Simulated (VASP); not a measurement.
**PdPtAu under changes of volume**

One of the cells (16.703 Å³/atom); the others are scaled copies at fixed shape and fractional positions:

```xyz
3
Lattice="2.8684 0.0000 0.0000 -1.4342 2.4841 0.0000 0.0000 0.0000 7.0326" Properties=species:S:1:pos:R:3 pbc="T T T"
Au    0.0000    1.6561    0.0208
Pt    1.4342    0.8280    4.6352
Pd    0.0000    0.0000    2.3767
```

The cell comes from a database or a generator and needn't be the stable form of this composition.

| Quantity | Value |
| --- | --- |
| Program | VASP 6.6.1 |
| Functional | PBE |
| Potentials or basis | VASP PAW PBE potentials, release 64 (Au, Pt, Pd) |
| Cutoff | 520 eV |
| k mesh | 11 × 11 × 4 |
| Occupations | fermi-dirac, width 0.05 eV |
| Spin | no spin polarisation |

| volume (Å³/atom) | energy over the lowest point (meV/atom) | pressure (GPa) | largest force (eV/Å) |
| --- | --- | --- | --- |
| 15.393 | ? | ? | ? |
| 15.721 | 8.18 | 6.1 | 0.226 |
| 16.048 | 0.00 | 1.9 | 0.189 |
| 16.703 | 6.82 | -5.0 | 0.121 |
| 17.031 | 19.92 | -7.8 | 0.090 |
| 17.358 | 38.42 | -10.3 | 0.061 |

Problem. What does the run at 15.393 Å³/atom give?

Solution. Energy over the lowest point 25.61 meV/atom; pressure 11.0 GPa; largest force 0.267 eV/Å.

Worked out: A Birch-Murnaghan fit of order 3 (a polynomial in V^(-2/3)) to the other rows has its minimum at 16.22 Å³/atom with B0 = V·E''(V) = 182 GPa and B' = 5.6 at fixed shape and positions, which overstates the stiffness. It gives 25.59 meV/atom at 15.393 Å³/atom, against the run's 25.61, and -dE/dV = 11.0 GPa, against 11.0.

Energies are extrapolated to zero smearing.

Cost: 6 timed runs behind this (PBE equation of state; inputs of 3 atoms) took 35 to 44 s of wall time each (median 39 s), on one MPI rank of Intel Xeon Platinum 8559C (Emerald Rapids). Launch command: `mpirun -np 1 vasp_std > vasp.out`. The hosts were shared with other jobs.
